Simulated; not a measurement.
A series in mesh points along a on GaP

Results calculated with an electronic-structure code, not measured. Error from the k-point mesh at fixed atoms against the reference setting, energy at zero smearing, pressure positive in compression and corrected for the finite cutoff, force change largest over atoms and axes; plane-wave DFT of a periodic cell, U on orthogonalised atomic d orbitals.

Structure of every row (space group P1, No. 1):
```
GaP
1.0
      1.9427     1.2063     6.3252
     -1.9589     1.2151     6.3286
     -0.0005    -2.1937     6.2872
Ga P
2 2
Direct
  0.43400 0.43630 0.42890
  0.57610 0.55490 0.56080
  0.04960 0.06830 0.05100
  0.94070 0.93230 0.95430
```

Settings of every row: cell charge 0 e; functional PBE; exact exchange fraction 0; dispersion correction none; potentials PAW default; spin treatment none; wave cutoff 420 eV; k shift none; occupation rule Gaussian; occupation width 0.02 eV; reference k mesh 8x8x8; meshes run 1x1x1, 2x2x2, 4x4x4, 6x6x6, 8x8x8.

Atom start moment, atom hubbard u: 0 on all atoms.

Limits: the cell comes from a prototype or a list of computed structures and needn't be the stable phase.

```csv
row,mesh points along a,pressure less reference (GPa),energy less reference (meV per atom)
1,1,25.22,4487
2,2,?,?
3,4,0.187,32
4,6,0.008,3
5,8,0,0
```

Question: what pressure less reference should row 2 give?

Worked fit of pressure less reference. Measure pressure less reference from the row with the finest mesh, 0.000 GPa, and take the logarithm of what remains: 1 → 3.23, 4 → -1.68, 6 → -4.83. In a crystal with a gap such sums converge about exponentially, and a straight line through these is ln|rest| = 4.822 − 1.613 × n. At n = 2 the line gives ln|rest| = 1.596, a rest of 4.933 GPa, and so 0.000 + 4.933 = 4.933 GPa.

The calculation gave 3.632 GPa. The fit lies 1.301 GPa (36 % of the value, 5.2 % of the column's range) above it; its largest miss of a shown row is 0.466 GPa.

The other values of row 2: energy less reference 560 meV per atom.

Time and hardware: 5 timed runs behind this (PBE single point; inputs of 4 atoms) needed 0.59 to 30 s of wall time each (median 4.1 s), on one thread of Intel Xeon Platinum 8488C (Sapphire Rapids). Launch command: `dft run input.yaml --threads 1 --pin off --max-ram 2560MiB --backend cpu --events-out ev --progress --plain --runs-dir out`. The hosts were shared, and the program was a development build.
